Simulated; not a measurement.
YbP:

```
Yb P
1.0
     0.00000    2.77575    2.77575
     2.77575    0.00000    2.77575
     2.77575    2.77575    0.00000
Yb P
1 1
Direct
  0.50000 0.50000 0.50000
  0.00000 0.00000 0.00000
```

Base run:

```yaml
Program: an electronic-structure code
Functional: PBEsol
Potentials_or_basis: built-in PAW
Cutoff: 420 eV
Density_cutoff: 1680 eV
k_mesh: 6 × 6 × 6
Occupations: fermi-dirac, width 0.05 eV
Spin: non-collinear spin, ferromagnetic start, spin-orbit coupling
Starting_moments: "[[0.577, 0.577, 0.577], [0.0, 0.0, 0.0]] μB"
```

Its results: band gap on the k mesh none (metal or under the smearing width); pressure -1.7 GPa; net moment 0.00 μB per cell.

Question: The run is repeated on the same cell with these changes: functional from PBEsol to LDA. What comes out?

Answer: Band gap on the k mesh none (metal or under the smearing width); pressure -4.3 GPa; net moment 0.00 μB per cell.

LDA binds more tightly than PBEsol, so the same cell stands under less pressure.

Caveats: without U or exact exchange the f levels are misplaced, which can close gaps and shift moments and volumes; the PAW data sets come from PBE, with cores solved anew for the run's functional, which leaves a small shift of forces and pressure.

Not every run made on this cell is shown here.

Wall time of the runs with 2 atoms in the input: LDA band structure with spin-orbit coupling, 53 s; PBEsol band structure with spin-orbit coupling, 57 s. They ran on 2 threads of Arm Neoverse V1. This isn't a like-for-like benchmark. The hosts were shared, and the program was a development build.
